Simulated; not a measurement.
**GaN with Se replacing N: Gradients around a point defect**

Defect: Se replacing N, cell charge +1, 48 atoms; a supercell of GaN (wurtzite type, P6_3mc) built from an entry of the Crystallography Open Database (COD), with the ions relaxed around the defect (PBE).

```
Ga Se N
1.0
     6.36000    0.00000    0.00000
    -4.77000    8.26188    0.00000
     0.00000    0.00000   10.33200
Ga Se N
24 1 23
Direct
  0.16679 0.22226 0.95555
  0.16676 0.22287 0.49919
  0.16686 0.55480 0.99884
  0.16282 0.55721 0.50299
  0.16751 0.88943 0.99785
  0.16415 0.88534 0.50315
  0.66540 0.22046 0.99825
  0.66989 0.22611 0.50352
  0.66662 0.55601 0.99961
  0.67404 0.55824 0.50270
  0.66572 0.88840 0.99880
  0.66227 0.88360 0.50262
  0.35211 0.09452 0.26243
  0.33632 0.10843 0.74274
  0.36591 0.48529 0.26360
  0.33810 0.45030 0.74245
  0.32416 0.77302 0.24962
  0.33196 0.77671 0.75213
  0.78624 0.09078 0.26215
  0.82557 0.10740 0.74288
  0.83147 0.44274 0.25030
  0.83342 0.44482 0.75306
  0.84166 0.78321 0.25016
  0.83393 0.77798 0.75210
  0.16965 0.22766 0.18024
  0.16652 0.22239 0.68885
  0.16248 0.55635 0.18749
  0.16328 0.55648 0.68904
  0.16909 0.88717 0.18665
  0.16489 0.88599 0.68900
  0.66598 0.22057 0.18798
  0.66939 0.22539 0.68826
  0.67818 0.56270 0.18849
  0.67236 0.55744 0.68897
  0.65642 0.88116 0.18814
  0.66293 0.88461 0.68871
  0.33508 0.10925 0.44537
  0.33755 0.10802 0.93031
  0.33745 0.44948 0.44594
  0.33884 0.45091 0.93035
  0.33188 0.77722 0.43760
  0.33239 0.77697 0.93949
  0.82774 0.10812 0.44517
  0.82412 0.10726 0.93071
  0.83318 0.44440 0.43759
  0.83217 0.44335 0.94124
  0.83473 0.77874 0.43785
  0.83404 0.77844 0.93990
```

Sites (sets of like atoms) are named by element and the number of their first atom in this list.

The defect sits at fractional position (0.1696, 0.2277, 0.1802).

All values are calculated (DFT, PBE, plane waves and PAW, scalar-relativistic, 420 eV cutoff, Γ-centred 4×3×2 k-points, Fermi–Dirac smearing 0.01 eV, cell charge +1), not measured.

V_zz is the principal component of the electric field gradient with the largest magnitude, η = (V_xx − V_yy)/V_zz and C_Q = eQV_zz/h.

Moments used: Q(69Ga) = 171.0 mb; Q(14N) = 20.44 mb. A dash for C_Q marks nuclei without such a moment.

The last gradient column comes from a run on the pure host: its own cell of 4 atoms at the same lattice, PBE, 12×12×7 k-points, ions relaxed with PBE. Small differences can come from the two k-meshes. Its pressure is 7 GPa.

Question: What gradients do the nuclei at and around the defect feel?

Answer: The run is not spin-polarised.

| site | atoms alike | distance (Å) | V_zz (10²¹ V/m²) | η | C_Q (MHz) | V_zz (η) in the pure host |
| --- | --- | --- | --- | --- | --- | --- |
| Se | 1 | 0.00 | -2.16 | 0.96 | – | N 0.024 (0.00) |
| Ga13 | 1 | 2.27 | 8.62 | 0.12 | 35.6 | 0.42 (0.00) |
| Ga19 | 1 | 2.28 | 8.78 | 0.13 | 36.3 | 0.42 (0.00) |
| Ga15 | 1 | 2.30 | 10.91 | 0.05 | 45.1 | 0.42 (0.00) |
| Ga1 | 1 | 2.32 | 12.85 | 0.00 | 53.1 | 0.42 (0.00) |
| N27 | 1 | 3.16 | 1.44 | 0.98 | 0.713 | 0.024 (0.00) |
| N36 | 1 | 6.03 | -0.17 | 0.81 | -0.085 | 0.024 (0.00) |
| Ga18 | 1 | 6.53 | -0.41 | 0.36 | -1.69 | 0.42 (0.00) |

The nearest sites are listed, then the nearest (where missing) and the farthest of each element: 8 of 48 sites, with |V_zz| up to 2.59 on the others.

Against the pure host, among the host's own atoms, the gradient tensor moves most on Ga1 at 2.32 Å, by 12.43 along its most changed direction (V_zz from 0.42 to 12.85); on Ga18, the farthest listed (6.53 Å), it moves by 0.79. On Ga13, Ga19 and Ga15 the largest value lies along another axis than in the host, so the two V_zz can't be compared directly. On Ga18 the defect's part outweighs the host's, and V_zz turns sign along the same axis.

The impurity has 4 Ga at 2.27–2.32 Å; also 1 Ga at 3.30 Å.

The defect repeats with the cell of 48 atoms, so it feels its images. N36 and Ga18 lie about as near to a second image as to the first, so V_zz and η there (zeros too) aren't those beside a lone defect. The shape of the repeated cell lowers the symmetry of the defect's site from 3m to 1, so η and the spread among like neighbours partly reflect the cell. A uniform background compensates the cell's charge. The cell keeps the host's lattice, and with the defect in it the PBE pressure is 14 GPa (in a charged cell this depends on the convention for the mean potential). Where η is near 1 the sign of V_zz means little.

Of two timed runs behind this (inputs of 4 to 48 atoms), the shorter needed 47 s of wall time and the longer 7.1 min, on 1 to 4 threads of Arm Neoverse N1 or Arm Neoverse V2. Launch command of the longer: `dft run input.yaml --threads 4 --pin off --max-ram 8192MiB --backend cpu --events-out ev --progress --plain --runs-dir out`. The machines were shared with other jobs. The program was a development build.
